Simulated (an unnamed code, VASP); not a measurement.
**Two plane-wave programs on GaP**

File INCAR:

```
SYSTEM = GaP
PREC = Accurate ; ENCUT = 520
EDIFF = 1E-6 ; ISMEAR = 0
SIGMA = 0.05 ; LREAL = .False.
LASPH = .True. ; NELM = 60
ALGO = Normal ; ISIF = 2
LWAVE = .False. ; LCHARG = .False.
GGA = PE ; NBANDS = 26
```

KPOINTS

```
regular mesh
0
Gamma
  9 9 4
  0 0 0
```

The input POSCAR:

```
GaP
1.0
    3.7258675896      0.0000000000      0.0000000000
   -1.8629337948      3.2266959838      0.0000000000
    0.0000000000      0.0000000000      6.3936801415
Ga P
2 2
Direct
    0.6666666667      0.3333333333      0.4999502976
    0.3333333333      0.6666666667      0.9999502976
    0.6666666667      0.3333333333      0.8740497024
    0.3333333333      0.6666666667      0.3740497024
```

Input for the unnamed code:

```yaml
crystal:
  lattice:
    - [3.7258675896, 0.0, 0.0]
    - [-1.8629337948, 3.2266959838, 0.0]
    - [0.0, 0.0, 6.3936801415]
  atoms:
    - { symbol: Ga, position: [0.6666666667, 0.3333333333, 0.4999502976] }
    - { symbol: Ga, position: [0.3333333333, 0.6666666667, 0.9999502976] }
    - { symbol: P, position: [0.6666666667, 0.3333333333, 0.8740497024] }
    - { symbol: P, position: [0.3333333333, 0.6666666667, 0.3740497024] }
basis:
  ecutwfc: 420
kpoints:
  mp_grid: { grid: [9, 9, 4] }
hamiltonian:
  xc: pbe
scf:
  occupations: { method: gaussian, width: 0.05 }
output:
  forces: true
  stress: true
  eigenvalues: true
```

Change from the starting cell: strain -0.040 along x and y, +0.000 along z, atoms carried along.

Alike in both runs: task single point; functional PBE; k mesh 9 × 9 × 4; occupations gaussian, width 0.05 eV; no spin polarisation.

|  | VASP | unnamed code |
| --- | --- | --- |
| version | VASP 6.6.1 | unnamed code |
| potentials or method | VASP PAW PBE potentials, release 64 (Ga_d, P) | scalar-relativistic, plane waves, PAW |
| plane-wave cutoff (eV) | 520 | 420 |
| valence electrons in the cell | 36 | 36 |

```tsv
	VASP	unnamed code	unnamed code less VASP
gap on the k mesh at the Fermi level (eV)	1.56	1.56	+0.001
least direct gap on the mesh (eV)	1.87	1.87	-0.001
pressure (GPa)	7.7	7.8	+0.07
largest component of the traceless stress (GPa)	5.81	5.84	+0.035
rms of the force components (eV/Å)	0.246	0.251	+0.0044
```

Atom by atom the forces differ by 0.004 eV/Å (rms over components). With one functional, cell and mesh, what is left measures potentials, basis and numerics.

Caveats: an odd mesh through Γ misses points on the zone boundary, where band edges often lie.
